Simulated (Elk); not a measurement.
The system is GaAs.

```
As Ga
1.0
     0.00000    2.82685    2.82685
     2.82685    0.00000    2.82685
     2.82685    2.82685    0.00000
As Ga
1 1
Direct
  0.75000 0.75000 0.75000
  0.00000 0.00000 0.00000
```

Base run:

| Item | Value |
| --- | --- |
| Program | Elk 11.2.3 (patched build) |
| Functional | PBEsol |
| Potentials or basis | APW+lo |
| rgkmax | 8 |
| k mesh | 8 × 8 × 8 |
| Occupations | fermi-dirac, width 0.05 eV |
| Spin | no spin polarisation |

Its results: band gap on the k mesh 0.44 eV, direct.

Question: After a change of settings the same cell gave: band gap on the k mesh 0.28 eV, direct. Which change was it?
A. functional from PBEsol to TB-mBJ; muffin-tin radii from Ga 2.21, As 2.21 bohr to As 2.16, Ga 2.16 bohr
B. functional from PBEsol to LDA
C. functional from PBEsol to TB-mBJ; muffin-tin radii from Ga 2.21, As 2.21 bohr to Ga 2.16, As 2.16 bohr

Answer: B.

Not every run made on this cell is shown here.

Run times: 5 timed runs behind this (inputs of 2 atoms) needed 13 s to 2 min of wall time each (median 57 s), on 2 to 4 threads of various Arm Neoverse and Intel Xeon processors. The hosts were shared, so the times are rough.
